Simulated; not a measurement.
**Structures of TaMo: which is lowest?**

Plane-wave DFT with scalar-relativistic PAW potentials, cutoff 500 eV, Γ-centred meshes chosen by cell and gap, Gaussian smearing with energies taken to zero width. Every cell was relaxed (cell and atoms) in a run of its own, within the symmetry of its start. Functional: r2SCAN.

Relaxed structures (starts from databases or built by putting these elements on another compound's sites):
A. Cmmm, 2 atoms in the computed cell, a = 3.223 Å, b = 4.652 Å, c = 4.453 Å; sites (symmetry × multiplicity) Ta mmm × 2, Mo mmm × 2; start: database
B. Pm-3m, 2 atoms in the computed cell, a = 3.216 Å; sites (symmetry × multiplicity) Ta m-3m × 1, Mo m-3m × 1; start: built

Problem. Rank them by energy. Could pressure change the order?

Solution.
```tsv
structure	group	E − E(lowest) (meV/atom)	V (Å³/atom)	gap on mesh (eV)
B	Pm-3m	0.0	16.62	0.00
A	Cmmm	92	16.69	0.00
```

B is lowest, 92 meV/atom under A. The lowest is also the densest of these, so pressure wouldn't bring one of the others in at first order. Other structures may lie lower than all of these, and vibrations aren't counted.

Spin-orbit coupling is left out, which matters for the bands of heavy elements.

Of two timed runs behind this (r2SCAN cell relaxation; inputs of 2 atoms), the shorter needed 35 s of wall time and the longer 2.3 min, on one thread of Arm Neoverse V1 (where recorded). Some hosts were shared, so the times are rough. The program was a development build.
